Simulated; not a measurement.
# HgI: response to strain

Aim: deform HgI (equal xx and yy strain of +2 %) and compute stress, forces and field gradients with LAPW, PAW and all-electron datasets made for the crystal.

Method: DFT LDA, scalar-relativistic.

## (1) The system as given

It takes space group I4/mmm (No. 139, tetragonal). The conventional cell has a = 4.920 Å, b = 4.920 Å, c = 11.610 Å, α = 90.00°, β = 90.00°, γ = 90.00°. Hg (site symmetry 4mm) is surrounded by 1 I at 2.68 Å and 1 Hg at 2.69 Å. Around I (site symmetry 4mm) lie 1 Hg at 2.68 Å.

Coordinates:

```
Hg I
1.0
    -2.46000    2.46000    5.80500
     2.46000   -2.46000    5.80500
     2.46000    2.46000   -5.80500
Hg I
2 2
Direct
  0.11600 0.11600 0.00000
  0.88400 0.88400 0.00000
  0.34700 0.34700 0.00000
  0.65300 0.65300 0.00000
```

Atoms are numbered in the order of the input: Hg1, Hg2, I3, I4.

## (2) After the deformation

Space group I4/mmm before, I4/mmm after.

## (3) Full-potential LAPW

The input, input.yaml:

```yaml
crystal:
  lattice:
    - [-2.5092, 2.5092, 5.805]
    - [2.5092, -2.5092, 5.805]
    - [2.5092, 2.5092, -5.805]
  atoms:
    - { symbol: Hg, position: [0.116, 0.116, 0.0] }
    - { symbol: Hg, position: [0.884, 0.884, 0.0] }
    - { symbol: I, position: [0.347, 0.347, 0.0] }
    - { symbol: I, position: [0.653, 0.653, 0.0] }
kpoints:
  mp_grid: { grid: [8, 8, 8] }
  band_path:
    path:
      - [0.0, 0.0, 0.0]
      - [0.0, 0.0, 0.5]
      - [0.25, 0.25, 0.25]
      - [0.0, 0.5, 0.0]
      - [0.0, 0.0, 0.0]
      - [0.5, 0.5, -0.5]
      - [0.2967095968, 0.7032904032, -0.2967095968]
      - [-0.2967095968, 0.2967095968, 0.2967095968]
      - [0.0, 0.0, 0.0]
    npoints: 5
scf:
  occupations: { method: fermi_dirac, width: 0.02 }
hamiltonian:
  xc: lda
  pseudopotentials: { kind: all_electron, lapw: { basis_error: 0.0005 } }
output:
  forces: true
  stress: true
  eigenvalues: true
```

Launch:

```bash
> dft run input.yaml --threads 1 --pin off --max-ram 4096MiB --backend cpu --events-out ev --progress --plain --runs-dir out
```

The log of the run (excerpt; [...] marks lines left out):

```text
LAPW: plane waves up to 9.059 Å⁻¹, error target 5.0e-4 eV per atom; small_component_spin mean_spin; I in spheres of 1.335 Å, 25 of its electrons in bands, Dirac shells []; Hg in spheres of 1.347 Å, 44 of its electrons in bands, Dirac shells []
[...]
Pseudopotentials: kind: all_electron
Pseudopotential: Hg, LAPW, valence charge 44, Koelling and Harmon's equation, gaussian nucleus
Pseudopotential: I, LAPW, valence charge 25, Koelling and Harmon's equation, gaussian nucleus
Functional definition: SPW92
[...]
Crystal: 4 atoms, lattice volume = 146.195 Å³
Basis set: ecut = 312.64374159479024 eV, 1825 PW (Γ), FFT grids on a1+a3, a2+a3, a3, exchange–correlation at level 2
Bands: 83, of which v1, the nominal top of the filled ones, is band 69 counted from 1 (68 counted from 0)
Symmetry: 16 space group operations
Space group: I4/mmm (ITA 139), of the structure as read, at distance tolerance 5.3e-5 Å
k-points: 59 of 512
[...]
SCF iter   1: F=—  HF=-1454049.201463 eV  |F-HF|=—  |Δ(HF+E_count)|=         —  Δρ=1.60e-2  dr2=9.34e-1  ethr=6.77e-4  ⟨swp⟩=2.8  Hψ=30181  notcnv=0
[...]
the basis was enlarged: its passes take 571.4 KiB over the memory plan, 1 of 1 planned eigensolver slots
[...]
SCF iter   9: F=-1454048.743522 eV  HF=-1454048.743522 eV  |F-HF|=2.33e-10  |Δ(HF+E_count)|=   1.85e-7  Δρ=3.60e-6  dr2=2.56e-8  ethr=4.07e-10  ⟨swp⟩=3.0  Hψ=14223  notcnv=0
[...]
NSCF: frozen V_eff on 41 k-points
SCF converged after 9 iterations
Free energy (F): -1454048.743522 eV
[...]
E sigma→0 (E₀):  -1454048.743522 eV
Fermi energy:    8.942653 eV
[...]
--- Forces (eV/Å), atoms counted from 1 ---
  atom   1  Hg    -0.00000000     0.00000000    -0.84419080
  atom   2  Hg     0.00000000    -0.00000000     0.84419080
  atom   3  I      0.00000000     0.00000000     0.20898357
  atom   4  I     -0.00000000     0.00000000    -0.20898357
[...]
--- Stress (GPa, compression-positive) ---
       -1.726091      -0.000000       0.000000
       -0.000000      -1.726091      -0.000000
        0.000000      -0.000000      -2.298995
  P = ⅓ Tr σ = -1.9171 GPa (-19.171 kbar)
--- Band table (eV; the first three rows and the last of 59) ---
[...]
```

Run time: 2 min. Hardware: 1 thread of Intel Xeon 6975P-C (Granite Rapids), shared host; peak memory 1.2 GiB.

This run gives: pressure -1.92 GPa; gap 1.54 eV, indirect from N–Γ to Γ–M; largest force 0.844 eV/Å.

## (4) PAW on the default files

The input, input.yaml:

```yaml
crystal:
  lattice:
    - [-2.5092, 2.5092, 5.805]
    - [2.5092, -2.5092, 5.805]
    - [2.5092, 2.5092, -5.805]
  atoms:
    - { symbol: Hg, position: [0.116, 0.116, 0.0] }
    - { symbol: Hg, position: [0.884, 0.884, 0.0] }
    - { symbol: I, position: [0.347, 0.347, 0.0] }
    - { symbol: I, position: [0.653, 0.653, 0.0] }
kpoints:
  mp_grid: { grid: [8, 8, 8] }
scf:
  occupations: { method: fermi_dirac, width: 0.02 }
hamiltonian:
  xc: lda
  pseudopotentials: { kind: paw }
output:
  forces: true
  stress: true
  eigenvalues: true
  efg: { contact_densities: true }
  write_density: true
  write_potential: true
  elf: true
  volumetric_format: npy
```

Launch:

```bash
> dft run input.yaml --threads 1 --pin off --max-ram 4096MiB --backend cpu --events-out ev --progress --plain --runs-dir out
```

The log of the run:

```text
I, Hg: output.efg is read without spin–orbit coupling, which moves field gradients at and beside such atoms by some per cent and up to a factor of two; PAW files take it under magnetization.noncollinear and magnetization.spin_orbit
Engine: dft
Pseudopotentials: kind: paw
Pseudopotential: Hg, paw, valence charge 20, recommended cutoff 420 eV (normal)
Pseudopotential: I, paw, valence charge 17, recommended cutoff 420 eV (normal)
[... 1 set-up line as earlier in the session ...]
  exchange = slater_x
  correlation = pw_c
Crystal: 4 atoms, lattice volume = 146.195 Å³
Basis set: ecut = 420 eV, 2871 PW (Γ)
Bands: 45, of which v1, the nominal top of the filled ones, is band 37 counted from 1 (36 counted from 0)
[... 2 set-up lines as earlier in the session ...]
k-points: 59 of 512
Non-local potential: Hg, projectors of the file, l = 0: 3, l = 1: 2, l = 2: 2, l = 3: 1
Non-local potential: I, projectors of the file, l = 0: 2, l = 1: 2, l = 2: 2, l = 3: 2
PAW form: soft (Blöchl's): semilocal exchange-correlation on the pseudo side does not see the compensation charge
PAW frozen core: Hg, regenerated for the run's functional, and the local potential with it (the file was generated under x = pbe(κ = 0.804, μ = 0.2195149727645171), c = pbe(β = 0.06672455060314922))
PAW frozen core: I, regenerated for the run's functional, and the local potential with it (the file was generated under x = pbe(κ = 0.804, μ = 0.2195149727645171), c = pbe(β = 0.06672455060314922))
PAW one-centre angular grid: Hg, 590 points (default); XC on 64 Gauss nodes
PAW one-centre angular grid: I, 590 points (default); XC on 64 Gauss nodes
Initial density: superposition of atomic densities (neutral atoms: chi_scale 0, normalization atom), corrected by the library's trained network
Initial wavefunctions: pseudopotential atomic-orbital guess
Functional: x = slater, c = lda
SCF iter   1: F=—  HF=-41757.283475 eV  |F-HF|=—  |Δ(HF+E_count)|=         —  Δρ=4.04e-3  dr2=1.37e-2  ethr=1.77e-3  ⟨swp⟩=8.3  Hψ=11849  notcnv=0  defer=4
preconditioner: auto → Resta (q_TF=auto, 2.436 Å⁻¹)  ε∞=4.2  [insulator: Δε(μ)=1.639 eV  Ē_g=10.502 eV  σ=0.020 eV  W_gap=1.00  n_scr=32 (ndim 8)  ℏωp=18.9 eV  f_vac=0.138  D(μ)=0.00/eV (n_scr^D=0)  ε∞_Penn≈4.2]
SCF iter   2: F=—  HF=-41757.280846 eV  |F-HF|=—  |Δ(HF+E_count)|=   2.63e-3  Δρ=2.05e-3  dr2=4.02e-3  ethr=1.85e-5  ⟨swp⟩=2.3  Hψ=4597  notcnv=0  defer=118
SCF iter   3: F=—  HF=-41757.279949 eV  |F-HF|=—  |Δ(HF+E_count)|=   8.98e-4  Δρ=4.85e-4  dr2=2.98e-4  ethr=5.43e-6  ⟨swp⟩=2.4  Hψ=3476  notcnv=0  defer=118
SCF iter   4: F=—  HF=-41757.279944 eV  |F-HF|=—  |Δ(HF+E_count)|=   4.60e-6  Δρ=1.28e-4  dr2=2.75e-5  ethr=4.03e-7  ⟨swp⟩=2.5  Hψ=4092  notcnv=0  defer=118
SCF iter   5: F=—  HF=-41757.279838 eV  |F-HF|=—  |Δ(HF+E_count)|=   1.06e-4  Δρ=4.02e-5  dr2=3.40e-6  ethr=3.71e-8  ⟨swp⟩=2.7  Hψ=4273  notcnv=0  defer=118
SCF iter   6: F=—  HF=-41757.279840 eV  |F-HF|=—  |Δ(HF+E_count)|=   1.43e-6  Δρ=1.03e-5  dr2=2.45e-7  ethr=4.60e-9  ⟨swp⟩=2.9  Hψ=4477  notcnv=0  defer=118
SCF iter   7: F=-41757.279840 eV  HF=-41757.279840 eV  |F-HF|=4.31e-9  |Δ(HF+E_count)|=   1.67e-7  Δρ=2.46e-6  dr2=1.11e-8  ethr=1.35e-10  ⟨swp⟩=15.5  Hψ=17733  notcnv=0
SCF 1 converged in 7 iterations: F = -41757.279840 eV  dr2 = 1.11e-8
SCF converged after 7 iterations
Free energy (F): -41757.279840 eV
Harris-Foulkes:  -41757.279840 eV  (|F-HF|=4.31e-9)
Internal energy: -41757.279840 eV  (E = F + TS)
E sigma→0 (E₀):  -41757.279840 eV
Fermi energy:    7.041761 eV
--- Per-component energies (eV) ---
  E_band       = -1799.420040
  E_kinetic    = 1586.354272
  E_local      = -10730.210166  (includes V_loc(G=0)·N_el)
  E_nonlocal   = -10.514242
  E_hartree    = 4934.003915
  E_xc         = -690.569865
  E_vxc        = -778.730893  (∫ρ·V_xc dr)
  E_paw        = -28629.971852  (= ΣΔE_a)
  E_vpaw       = -1734.332724  (= ΣTr[D̂ρ^β])
  E_aug_tail   = 0.001836  (compensation charges beyond the density's cutoff)
  E_ewald      = -8219.088352
  E_core_change = 2.714616  (= ΣΔE_core)
  E_smearing   = -0.000000  (= −TS)
  E_closure    = -0.000000  (closes the sum)
  Σ components = -41757.279840   (vs F -41757.279840, Δ=0.00e0)
--- Forces (eV/Å), atoms counted from 1 ---
  atom   1  Hg     0.00000000    -0.00000000    -0.84389096
  atom   2  Hg    -0.00000000     0.00000000     0.84389096
  atom   3  I     -0.00000000    -0.00000000     0.20915345
  atom   4  I      0.00000000    -0.00000000    -0.20915345
  max |Σ_I F_I| component: 3.47e-18 eV/Å
--- Stress (GPa, compression-positive) ---
       -1.732764      -0.000000      -0.000000
       -0.000000      -1.732764       0.000000
       -0.000000       0.000000      -2.300219
  P = ⅓ Tr σ = -1.9219 GPa (-19.219 kbar)
--- PAW observables at the nuclei: V_zz in 10²¹ V/m², potentials from the cell's mean, atoms counted from 1 ---
  atom   1  Hg V_zz =   -43.867684   η = 0.0000   by run symmetry: allowed
            electrostatic potential = -16787.515920 V   contact ρ = 14075557.109278 e/Å³
  atom   2  Hg V_zz =   -43.867684   η = 0.0000   by run symmetry: allowed
            electrostatic potential = -16787.515920 V   contact ρ = 14075557.109278 e/Å³
  atom   3  I  V_zz =   +52.154521   η = 0.0000   by run symmetry: allowed
            electrostatic potential = -8888.486876 V   contact ρ = 1597668.826049 e/Å³
  atom   4  I  V_zz =   +52.154521   η = 0.0000   by run symmetry: allowed
            electrostatic potential = -8888.486876 V   contact ρ = 1597668.826049 e/Å³
--- Band table (eV; the first three rows and the last of 59) ---
  k-point 0: bands = ["-107.5563", "-107.5526", "-55.9886", "-55.8988", "-55.8081", "-55.8081", "-55.8005", "-55.8005", "-37.7515", "-37.7478", "-37.6979", "-37.6979", "-37.6975", "-37.6975", "-37.5620", "-37.5615", "-37.5615", "-37.5613", "-5.9716", "-5.1774", "-0.6556", "0.3092", "0.3092", "0.8294", "0.8486", "0.9673", "0.9817", "0.9817", "1.0121", "1.2829", "2.9864", "3.3899", "3.6245", "4.8661", "4.8661", "5.4159", "5.4159", "9.4329", "11.0300", "11.0300", "12.0858", "12.8036", "12.9805", "14.4196", "14.4196"]
  k-point 1: bands = ["-107.5563", "-107.5526", "-55.9886", "-55.8989", "-55.8081", "-55.8081", "-55.8005", "-55.8005", "-37.7515", "-37.7478", "-37.6980", "-37.6979", "-37.6975", "-37.6974", "-37.5620", "-37.5615", "-37.5614", "-37.5613", "-5.9248", "-5.1989", "-0.6516", "0.2867", "0.3073", "0.8105", "0.8566", "0.9401", "0.9438", "1.0044", "1.0539", "1.2523", "2.7379", "3.2396", "3.6900", "4.7546", "5.3509", "5.3586", "5.7840", "9.4413", "10.1185", "10.7516", "12.3344", "12.9657", "13.1841", "13.7248", "14.7229"]
  k-point 2: bands = ["-107.5563", "-107.5526", "-55.9886", "-55.8989", "-55.8082", "-55.8081", "-55.8005", "-55.8005", "-37.7515", "-37.7477", "-37.6981", "-37.6979", "-37.6975", "-37.6973", "-37.5619", "-37.5616", "-37.5614", "-37.5613", "-5.8132", "-5.2560", "-0.6452", "0.2376", "0.3033", "0.7971", "0.8783", "0.9146", "0.9211", "1.0275", "1.0985", "1.2104", "2.4371", "3.1957", "3.9254", "4.5002", "5.1770", "5.5653", "6.0294", "9.4998", "10.1388", "10.5044", "11.7435", "12.4766", "12.9667", "14.1603", "15.2336"]
  k-point 58: bands = ["-107.5563", "-107.5526", "-55.9886", "-55.8989", "-55.8082", "-55.8082", "-55.8005", "-55.8005", "-37.7516", "-37.7476", "-37.6983", "-37.6983", "-37.6971", "-37.6971", "-37.5619", "-37.5615", "-37.5615", "-37.5613", "-5.6583", "-5.5104", "-0.6763", "0.2322", "0.2322", "0.8115", "0.8677", "0.8741", "0.9727", "1.0049", "1.1413", "1.1413", "2.2486", "3.9734", "4.3194", "4.3194", "5.4214", "5.8622", "5.8622", "8.7639", "10.9402", "11.5280", "12.5832", "12.5832", "13.2916", "13.2916", "14.0988"]
```

Run time: 14 s. Hardware: 1 thread of Intel Xeon 6975P-C (Granite Rapids), shared host; peak memory 0.66 GiB.

Read from it: pressure -1.92 GPa; gap on the k mesh 1.64 eV; largest force 0.844 eV/Å; Vzz Hg1 -43.9 (η = 0.00), I3 52.2 (η = 0.00) (10²¹ V/m²).

The fields are shown in the conventional cell of this run's space group, carried over from its grid by interpolation.

Density in a lattice plane of the grid's cell (edges 5.02 and 11.61 Å, at 0.000 of the third edge), which holds Hg and I.

Ten even steps from '0' (0.01 e/Å³) to '9' (18.92 e/Å³):
```
1000000000
8300000003
5200000002
0000000000
0000000000
2000000000
9300000003
1000000000
0000000000
0000000000
0000000000
1000000000
9300000003
2000000000
0000000000
0000000000
5200000002
8300000003
1000000000
0000000000
```
Columns run along the first of these edges and rows up along the second, over one cell in 10 and 20 even steps from the bottom left corner. Atoms in the plane (fractional): Hg at (0.00, 0.12), Hg at (0.00, 0.88), I at (0.00, 0.35), I at (0.00, 0.65).

ELF in the same plane.

Values, 12 rows by 6 columns:
```
0.61 0.41 0.12 0.01 0.12 0.41
0.50 0.35 0.08 0.01 0.08 0.35
0.59 0.53 0.10 0.01 0.10 0.53
0.55 0.63 0.55 0.01 0.55 0.63
0.61 0.71 0.34 0.01 0.34 0.71
0.11 0.07 0.02 0.00 0.02 0.07
0.61 0.71 0.34 0.01 0.34 0.71
0.55 0.63 0.55 0.01 0.55 0.63
0.59 0.53 0.10 0.01 0.10 0.53
0.50 0.35 0.08 0.01 0.08 0.35
0.61 0.41 0.12 0.01 0.12 0.41
0.36 0.32 0.08 0.00 0.08 0.32
```
Columns run along the first of these edges and rows up along the second, over one cell in 6 and 12 even steps from the bottom left corner. Atoms in the plane (fractional): Hg at (0.00, 0.12), Hg at (0.00, 0.88), I at (0.00, 0.35), I at (0.00, 0.65).

Both are smooth fields of the valence electrons: close to the nuclei they are not physical.

The highest ELF values outside the cores: 0.79 beside I, off the lines to its neighbours, 1.4 Å from I.

(Continued in part 2 of 2.)
